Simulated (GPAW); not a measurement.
Set up this calculation in GPAW 26.7.0, as an ASE script.

```yaml
Task: band structure
Functional: LDA
Potentials_or_basis: the program's PAW data sets (release 1.2.1) made for this functional
Cutoff: 600 eV
Basis: pw
k_mesh: 8 × 8 × 5
Occupations: fermi-dirac, width 0.05 eV
Spin: no spin polarisation
Maxiter: 150
Band_path: GXSRAZGYX1A1TY,ZT
Band_points: 60
```

The system is TaRu.

```
Ta Ru
1.0
     1.65412   -2.34161    0.00000
     1.65412    2.34161    0.00000
     0.00000    0.00000    4.16242
Ta Ru
1 1
Direct
  0.50000 0.50000 0.50000
  0.00000 0.00000 0.00000
```

The cell comes from a database or a generator and needn't be the stable form of this composition.

These files were run (other wordings do the same):

run.py

```python
from ase import Atoms
from ase.dft.bandgap import bandgap
from ase.io import write
from ase.units import GPa
from gpaw import GPAW, PW

atoms = Atoms(['Ta', 'Ru'],
              cell=[[1.654122, -2.341613, 0.0],
                    [1.654122, 2.341613, 0.0],
                    [0.0, 0.0, 4.162423]],
              scaled_positions=[[0.5, 0.5, 0.5],
                                [0.0, 0.0, 0.0]],
              pbc=True)

calc = GPAW(mode=PW(600),
            xc='LDA',
            kpts={'size': (8, 8, 5), 'gamma': True},
            occupations={'name': 'fermi-dirac', 'width': 0.05},
            nbands=28,
            convergence={'density': 1e-05, 'energy': 1e-05},
            maxiter=150,
            txt='gpaw.txt')
atoms.calc = calc
energy = atoms.get_potential_energy()
forces = atoms.get_forces()
stress = atoms.get_stress()
calc.write('gs.gpw')
write('result.traj', atoms)
print(f'Energy: {energy:.6f} eV')
print('Forces (eV/A):')
print(forces.round(4))
print('Stress (GPa):', (stress / GPa).round(3))
print('Fermi level:', round(calc.get_fermi_level(), 4), 'eV')
print(f'Gap: {bandgap(calc)[0]:.4f} eV, direct: {bandgap(calc, direct=True)[0]:.4f} eV')

path = atoms.cell.bandpath('GXSRAZGYX1A1TY,ZT', npoints=60, eps=1e-4)
bs_calc = calc.fixed_density(kpts=path, symmetry='off', nbands=40,
                             convergence={'bands': 'CBM+6.0', 'eigenstates': 1e-6}, txt='bands.txt')
bs = bs_calc.band_structure()
bs.write('bs.json')
print(f'Gap on the path: {bandgap(bs_calc)[0]:.4f} eV')
```

Potentials or basis: the program's PAW data sets (release 1.2.1) made for this functional, pw.

The run is started by

```console
$ OMP_NUM_THREADS=1 python run.py
```

Results of the run:

```
Pressure                : -14.2 GPa
Band gap along the path : none (metal or under the smearing width)
```

Caveat: spin-orbit coupling is left out, which moves the levels of the heavy elements.

It took 63 s on 1 thread of Arm Neoverse V1, on a shared host, peak memory 0.26 GiB.
